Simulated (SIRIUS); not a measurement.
# YS (Fm-3m) in SIRIUS: reference runs

Aim: a first look at YS with PBE, on the cell as given and on a disturbed one, then over a range of volumes.

Program: SIRIUS 7.12.0. These are calculated values, not measurements. Logs are shortened: lines on timing, memory, paths and dates and some standing lists are left out, and cuts for length are marked. The log counts tension as positive stress, the text compression.

## Step 1: The crystal as given

It takes space group Fm-3m (No. 225, cubic). The conventional cell has a = 5.487 Å, b = 5.487 Å, c = 5.487 Å, α = 90.00°, β = 90.00°, γ = 90.00°. Around Y (site symmetry m-3m) lie 6 S at 2.74 Å. S (site symmetry m-3m) is surrounded by 6 Y at 2.74 Å.

## Step 2: Single point, PBE

The input, sirius.json:

```json
{
  "control": {
    "processing_unit": "cpu",
    "std_evp_solver_name": "lapack",
    "gen_evp_solver_name": "lapack",
    "verbosity": 2,
    "print_forces": true,
    "ortho_rf": true,
    "use_second_variation": true,
    "rmt_max": 3.0,
    "num_bands_to_print": 24,
    "save_wf": true
  },
  "parameters": {
    "electronic_structure_method": "full_potential_lapwlo",
    "xc_functionals": ["XC_GGA_X_PBE", "XC_GGA_C_PBE"],
    "core_relativity": "dirac",
    "valence_relativity": "iora",
    "num_fv_states": 26,
    "smearing": "fermi_dirac",
    "smearing_width": 0.0018374661,
    "pw_cutoff": 20,
    "gk_cutoff": 3.46,
    "lmax_apw": 10,
    "lmax_rho": 8,
    "lmax_pot": 8,
    "num_mag_dims": 0,
    "auto_rmt": 0,
    "ngridk": [8, 8, 8],
    "shiftk": [0, 0, 0],
    "num_dft_iter": 80,
    "energy_tol": 1e-07,
    "density_tol": 1e-05,
    "use_symmetry": true
  },
  "settings": {"tol_ne": 1e-10},
  "iterative_solver": {"type": "exact"},
  "mixer": {"type": "anderson", "beta": 0.5, "max_history": 8},
  "unit_cell": {
    "lattice_vectors": [[0.0, 5.1847470818, 5.1847470818], [5.1847470818, 0.0, 5.1847470818], [5.1847470818, 5.1847470818, 0.0]],
    "atom_types": ["S", "Y"],
    "atom_files": {"S": "S.json", "Y": "Y.json"},
    "atoms": {"S": [[0.0, 0.0, 0.0]], "Y": [[0.5, 0.5, 0.5]]}
  }
}
```

The input, S.json:

```json
{
  "name": "sulphur",
  "symbol": "S",
  "number": 16,
  "mass": 32.065,
  "rmin": 1e-06,
  "rmt": 2.29,
  "nrmt": 800,
  "rinf": 13.52,
  "core": "1s2s",
  "valence": [
    {"basis": [{"enu": 0.14, "dme": 0, "n": 0, "auto": 0}, {"enu": 0.14, "dme": 1, "n": 0, "auto": 0}]},
    {"l": 0, "n": 1, "basis": [{"enu": 0.1034, "dme": 0, "n": 0, "auto": 0}]},
    {"l": 1, "n": 2, "basis": [{"enu": 0.24, "dme": 0, "n": 0, "auto": 0}]},
    {"l": 2, "n": 3, "basis": [{"enu": 0.24, "dme": 0, "n": 0, "auto": 0}]},
    {"l": 3, "n": 4, "basis": [{"enu": 0.24, "dme": 0, "n": 0, "auto": 0}]}
  ],
  "lo": [
    {
      "l": 0,
      "basis": [{"enu": 0.1034, "dme": 0, "n": 0, "auto": 0}, {"enu": 0.1034, "dme": 1, "n": 0, "auto": 0}]
    },
    {
      "l": 0,
      "basis": [{"enu": 0.1034, "dme": 1, "n": 0, "auto": 0}, {"enu": 0.1034, "dme": 2, "n": 0, "auto": 0}]
    },
    {
      "l": 0,
      "basis": [{"enu": 0.1034, "dme": 0, "n": 0, "auto": 0}, {"enu": 2.3917, "dme": 0, "n": 0, "auto": 0}]
    },
    {"l": 1, "basis": [{"enu": 0.24, "dme": 0, "n": 0, "auto": 0}, {"enu": 0.24, "dme": 1, "n": 0, "auto": 0}]},
    {
      "l": 1,
      "basis": [{"enu": -5.2482, "dme": 0, "n": 2, "auto": 1}, {"enu": -5.2482, "dme": 1, "n": 2, "auto": 1}]
    },
    {
      "l": 1,
      "basis": [{"enu": -5.2482, "dme": 1, "n": 2, "auto": 1}, {"enu": 0.24, "dme": 0, "n": 0, "auto": 0}]
    },
    {"l": 1, "basis": [{"enu": 0.24, "dme": 0, "n": 0, "auto": 0}, {"enu": 3.7487, "dme": 0, "n": 0, "auto": 0}]},
    {"l": 2, "basis": [{"enu": 0.24, "dme": 0, "n": 0, "auto": 0}, {"enu": 0.24, "dme": 1, "n": 0, "auto": 0}]},
    {"l": 2, "basis": [{"enu": 0.24, "dme": 1, "n": 0, "auto": 0}, {"enu": 0.24, "dme": 2, "n": 0, "auto": 0}]},
    {"l": 2, "basis": [{"enu": 0.24, "dme": 0, "n": 0, "auto": 0}, {"enu": 3.2148, "dme": 0, "n": 0, "auto": 0}]},
    {"l": 3, "basis": [{"enu": 0.24, "dme": 0, "n": 0, "auto": 0}, {"enu": 0.24, "dme": 1, "n": 0, "auto": 0}]}
  ],
  "free_atom": [... radial grid and density of the free atom, the start of the SCF ...]
}
```

The input, Y.json:

```json
{
  "name": "yttrium",
  "symbol": "Y",
  "number": 39,
  "mass": 88.90585,
  "rmin": 1e-06,
  "rmt": 2.54,
  "nrmt": 800,
  "rinf": 18.73,
  "core": "1s2s2p3s3p",
  "valence": [
    {"basis": [{"enu": 0.14, "dme": 0, "n": 0, "auto": 0}, {"enu": 0.14, "dme": 1, "n": 0, "auto": 0}]},
    {"l": 0, "n": 1, "basis": [{"enu": 0.24, "dme": 0, "n": 0, "auto": 0}]},
    {"l": 1, "n": 2, "basis": [{"enu": 0.24, "dme": 0, "n": 0, "auto": 0}]},
    {"l": 2, "n": 3, "basis": [{"enu": 0.24, "dme": 0, "n": 0, "auto": 0}]},
    {"l": 3, "n": 4, "basis": [{"enu": 0.24, "dme": 0, "n": 0, "auto": 0}]}
  ],
  "lo": [
    {"l": 0, "basis": [{"enu": 0.24, "dme": 0, "n": 0, "auto": 0}, {"enu": 0.24, "dme": 1, "n": 0, "auto": 0}]},
    {
      "l": 0,
      "basis": [{"enu": -1.4225, "dme": 0, "n": 4, "auto": 1}, {"enu": -1.4225, "dme": 1, "n": 4, "auto": 1}]
    },
    {
      "l": 0,
      "basis": [{"enu": -1.4225, "dme": 1, "n": 4, "auto": 1}, {"enu": 0.24, "dme": 0, "n": 0, "auto": 0}]
    },
    {"l": 0, "basis": [{"enu": 0.24, "dme": 0, "n": 0, "auto": 0}, {"enu": 2.72, "dme": 0, "n": 0, "auto": 0}]},
    {"l": 1, "basis": [{"enu": 0.24, "dme": 0, "n": 0, "auto": 0}, {"enu": 0.24, "dme": 1, "n": 0, "auto": 0}]},
    {
      "l": 1,
      "basis": [{"enu": -0.6889, "dme": 0, "n": 4, "auto": 1}, {"enu": -0.6889, "dme": 1, "n": 4, "auto": 1}]
    },
    {
      "l": 1,
      "basis": [{"enu": -0.6889, "dme": 1, "n": 4, "auto": 1}, {"enu": 0.24, "dme": 0, "n": 0, "auto": 0}]
    },
    {"l": 1, "basis": [{"enu": 0.24, "dme": 0, "n": 0, "auto": 0}, {"enu": 3.092, "dme": 0, "n": 0, "auto": 0}]},
    {"l": 2, "basis": [{"enu": 0.24, "dme": 0, "n": 0, "auto": 0}, {"enu": 0.24, "dme": 1, "n": 0, "auto": 0}]},
    {
      "l": 2,
      "basis": [{"enu": -5.2286, "dme": 0, "n": 3, "auto": 1}, {"enu": -5.2286, "dme": 1, "n": 3, "auto": 1}]
    },
    {
      "l": 2,
      "basis": [{"enu": -5.2286, "dme": 1, "n": 3, "auto": 1}, {"enu": 0.24, "dme": 0, "n": 0, "auto": 0}]
    },
    {"l": 2, "basis": [{"enu": 0.24, "dme": 0, "n": 0, "auto": 0}, {"enu": 3.464, "dme": 0, "n": 0, "auto": 0}]},
    {"l": 3, "basis": [{"enu": 0.24, "dme": 0, "n": 0, "auto": 0}, {"enu": 0.24, "dme": 1, "n": 0, "auto": 0}]},
    {"l": 3, "basis": [{"enu": 0.24, "dme": 0, "n": 0, "auto": 0}, {"enu": 2.937, "dme": 0, "n": 0, "auto": 0}]}
  ],
  "free_atom": [... radial grid and density of the free atom, the start of the SCF ...]
}
```

The input, sirius_start.json:

```json
{
  "control": {
    "processing_unit": "cpu",
    "std_evp_solver_name": "lapack",
    "gen_evp_solver_name": "lapack",
    "verbosity": 1,
    "print_forces": false,
    "ortho_rf": true,
    "use_second_variation": true,
    "rmt_max": 3.0,
    "num_bands_to_print": 24,
    "save_wf": false
  },
  "parameters": {
    "electronic_structure_method": "full_potential_lapwlo",
    "xc_functionals": ["XC_LDA_X", "XC_LDA_C_PW"],
    "core_relativity": "dirac",
    "valence_relativity": "iora",
    "num_fv_states": 26,
    "smearing": "fermi_dirac",
    "smearing_width": 0.0055123983,
    "pw_cutoff": 20,
    "gk_cutoff": 2.77,
    "lmax_apw": 10,
    "lmax_rho": 8,
    "lmax_pot": 8,
    "num_mag_dims": 0,
    "auto_rmt": 0,
    "ngridk": [3, 3, 3],
    "shiftk": [0, 0, 0],
    "num_dft_iter": 30,
    "energy_tol": 0.01,
    "density_tol": 0.05,
    "use_symmetry": true
  },
  "settings": {"tol_ne": 1e-10},
  "iterative_solver": {"type": "exact"},
  "mixer": {"type": "anderson", "beta": 0.5, "max_history": 8},
  "unit_cell": {
    "lattice_vectors": [[0.0, 5.1847470818, 5.1847470818], [5.1847470818, 0.0, 5.1847470818], [5.1847470818, 5.1847470818, 0.0]],
    "atom_types": ["S", "Y"],
    "atom_files": {"S": "S.json", "Y": "Y.json"},
    "atoms": {"S": [[0.0, 0.0, 0.0]], "Y": [[0.5, 0.5, 0.5]]}
  }
}
```

Potentials or basis: all-electron FP-LAPW, apw+lo standard.

The run is started by

```sh
$ OMP_NUM_THREADS=1 sirius.scf --input=sirius_start.json --output=start.json
$ OMP_NUM_THREADS=1 sirius.scf --input=sirius.json --output=output.json --task=1
```

Log:

```text
[info] SIRIUS version : 7.12.0
[info] number of MPI ranks           : 1
[info] MPI grid                      : 1 1
[info] maximum number of OMP threads : 1
[fft] FFT context for density and potential
[fft] =====================================
[fft]   plane wave cutoff                     : 20
[fft]   grid size                             : 50 50 50   total : 125000
[fft]   grid limits                           : -24 25   -24 25   -24 25
[fft]   number of G-vectors within the cutoff : 37509
[fft]   number of G-shells                    : 1003
[fft] FFT context for coarse grid
[fft] =====================================
[fft]   plane wave cutoff                     : 6.92
[fft]   grid size                             : 20 20 20   total : 8000
[fft]   grid limits                           : -9 10   -9 10   -9 10
[fft]   number of G-vectors within the cutoff : 1471
[fft]   number of G-shells                    : 60
[unit cell] lattice vectors
[unit cell]   a1 :       0.0000000000      5.1847470818      5.1847470818
[unit cell]   a2 :       5.1847470818      0.0000000000      5.1847470818
[unit cell]   a3 :       5.1847470818      5.1847470818      0.0000000000
[unit cell] reciprocal lattice vectors
[unit cell]   b1 :      -0.6059297790      0.6059297790      0.6059297790
[unit cell]   b2 :       0.6059297790     -0.6059297790      0.6059297790
[unit cell]   b3 :       0.6059297790      0.6059297790     -0.6059297790
[unit cell] unit cell volume :       278.74861818 [a.u.^3]
[unit cell] 1/sqrt(omega)    :         0.05989542
[unit cell] MT volume        :       118.94510866 (42.67%)
[unit cell] IT volume        :       159.80350952 (57.33%)
[unit cell] number of atom types : 2
[unit cell] type id : 0 symbol :  S mt_radius :   2.290000 num_atoms : 1
[unit cell] type id : 1 symbol :  Y mt_radius :   2.540000 num_atoms : 1
[unit cell] total number of atoms : 2
[unit cell] number of symmetry classes : 2
[unit cell] atom id  type id  class id             position                      vector_field
[unit cell] ------------------------------------------------------------------------------------------
[unit cell]      0        0        0      0.00000   0.00000   0.00000      0.00000   0.00000   0.00000
[unit cell]      1        1        1      0.50000   0.50000   0.50000      0.00000   0.00000   0.00000
[unit cell] atom id         position (Cartesian, a.u.)
[unit cell] ---------------------------------------------
[unit cell]      0       0.000000    0.000000    0.000000
[unit cell]      1       5.184747    5.184747    5.184747
[unit cell] class id : 0 atom id : 0
[unit cell] class id : 1 atom id : 1
[... 354 lines left out ...]
[diagonalize] ik:   28   -5.252581   -5.252581   -5.252581   -5.055780   -5.055780   -5.055684   -5.055684   -5.055684   -1.266717   -0.538971   -0.538971   -0.536558   -0.196900    0.124819    0.133842    0.133842    0.356982    0.356982    0.428862    0.451365    0.466546    0.608366    0.625223    0.631435
[generate_core_charge_density] atom class : 0
[generate_core_charge_density]   n,l,k : 1 0 1  energy :         -87.91754007
[generate_core_charge_density]   n,l,k : 2 0 1  energy :          -7.28196981
[generate_core_charge_density] atom class : 1
[generate_core_charge_density]   n,l,k : 1 0 1  energy :        -619.14230811
[generate_core_charge_density]   n,l,k : 2 0 1  energy :         -84.40672222
[generate_core_charge_density]   n,l,k : 2 1 1  energy :         -77.00653911
[generate_core_charge_density]   n,l,k : 2 1 2  energy :         -74.18549544
[generate_core_charge_density]   n,l,k : 3 0 1  energy :         -13.05563301
[generate_core_charge_density]   n,l,k : 3 1 1  energy :         -10.33337985
[generate_core_charge_density]   n,l,k : 3 1 2  energy :          -9.89238038
[find] Total energy                   :   -3785.05718688 (Ha),   -7570.11437376 (Ry)
[... 20 lines left out ...]
[find] valence_eval_sum               :     -86.83720111
[find] core_eval_sum                  :   -2134.30494381
[find] kinetic energy                 :    3893.46517549
[find] enuc                           :   -4573.86078010
[find] <rho|V^{XC}>                   :    -176.23405247
[find] <rho|E^{XC}>                   :    -135.47498003
[find] <mag|B^{XC}>                   :       0.00000000
[find] <rho|V^{H}>                    :   -5938.37326767
[find] smearing (-TS)                 :      -0.00034697
[find] SCF correction                 :       0.00002723
[find] Total energy                   :   -3785.05719125 (Ha),   -7570.11438249 (Ry)
[find] Free energy (E-TS)             :   -3785.05753822 (Ha),   -7570.11507643 (Ry)
[find] band gap (eV)                  :       0.00000000
[find] Efermi                         :       0.33455858
[find] iteration : 6, RMS (target) : 6.1651e-06 (1.0000e-05) , energy difference (target) : 1.2717e-08 (1.0000e-07)
[find] converged after 7 SCF iterations!
[find] Charges and magnetic moments
[find] --------------------------------------------------------------------------------
[find] atom      charge    core leakage
[find] --------------------------------------------------------------------------------
[find]    0   14.949140    3.048491e-06
[find]    1   36.786083    1.217267e-07
[find] total core leakage    : 3.17021738e-06
[find] interstitial charge   : 3.264773
[find] total charge          : 54.999996
[find] Energy
[find] --------------------------------------------------------------------------------
[find] valence_eval_sum               :     -86.83720111
[find] core_eval_sum                  :   -2134.30494381
[find] kinetic energy                 :    3893.46517549
[find] enuc                           :   -4573.86078010
[find] <rho|V^{XC}>                   :    -176.23405247
[find] <rho|E^{XC}>                   :    -135.47498003
[find] <mag|B^{XC}>                   :       0.00000000
[find] <rho|V^{H}>                    :   -5938.37326767
[find] smearing (-TS)                 :      -0.00034697
[find] SCF correction                 :       0.00002723
[find] Total energy                   :   -3785.05719125 (Ha),   -7570.11438249 (Ry)
[find] Free energy (E-TS)             :   -3785.05753822 (Ha),   -7570.11507643 (Ry)
[find] band gap (eV)                  :       0.00000000
[find] Efermi                         :       0.33455858
[ground_state]
[ground_state] ==== total Forces in Ha/bohr =====
[ground_state] atom:    0, force:       0.0000000      0.0000000      0.0000000
[ground_state] atom:    1, force:       0.0000000      0.0000000      0.0000000
[ground_state] ==== contribution from density =====
[ground_state] atom:    0, force:       0.0000000      0.0000000      0.0000000
[ground_state] atom:    1, force:       0.0000000      0.0000000      0.0000000
[ground_state] ==== contribution from Hartree potential =====
[ground_state] atom:    0, force:       0.0000000      0.0000000      0.0000000
[ground_state] atom:    1, force:       0.0000000      0.0000000      0.0000000
[ground_state] ==== contribution from IBS =====
[ground_state] atom:    0, force:       0.0000000      0.0000000      0.0000000
[ground_state] atom:    1, force:       0.0000000      0.0000000      0.0000000
```

Run time: 44 s. Hardware: 1 thread of Arm Neoverse V1, shared host; peak memory 0.42 GiB.

What came out:

```yaml
Free_energy: -102996.6626 eV
Band_gap_on_the_k_mesh: none (metal or under the smearing width)
All_electrons_inside_the_program's_atomic_spheres: Y 36.79; S 14.95 (radii S 2.29, Y 2.54 bohr)
```

(Part 1 of 4 ends here.)
